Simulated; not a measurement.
## GaNi: reading a single point

```
Ni Ga
1.0
     2.89560    0.00000    0.00000
     0.00000    2.89560    0.00000
     0.00000    0.00000    2.89560
Ni Ga
1 1
Direct
  0.50000 0.50000 0.50000
  0.00000 0.00000 0.00000
```

Level: PBE, no spin polarisation; 420 eV; 12×12×12 Γ-centred mesh; fermi-dirac occupations (width 0.1 eV); the program, fixed geometry.

**Question.** Is there a gap?

**Answer.** It is a metal, with about 0.97 states/eV a cell as the mean within 0.25 eV of the Fermi level, mostly Ni d (61 %) and Ga p (27 %).

**Question.** Is it stable against the elements?

**Answer.** -0.35 eV an atom against the elements' usual phases (free molecules for gases, crystals otherwise, with no correction for O₂ or N₂), so it is bound against them; other compounds may still compete. Relaxing would lower it.

**Question.** Describe some of the short contacts.

**Answer.** Ni–Ga at 2.51 Å: least valence density 0.31 e/Å³ and ELF 0.31 there. Ni–Ni at 2.90 Å: least valence density 0.22 e/Å³ and ELF 0.27 there. Ga–Ga at 2.90 Å: least valence density 0.22 e/Å³ and ELF 0.35 there. Both are smooth PAW fields, read partly inside the augmentation spheres.

**Question.** What does the stress say?

**Answer.** The pressure is 3.8 GPa (compression positive), so with the atoms held at these fractions the cell would first expand.

Origin: a database entry at a rescaled volume. Caveats: no spin polarisation, so a magnetic state may lie lower.

Cost: the run behind this (2 atoms in its input) took 16 s on one thread (processor not recorded). The program was a development build.
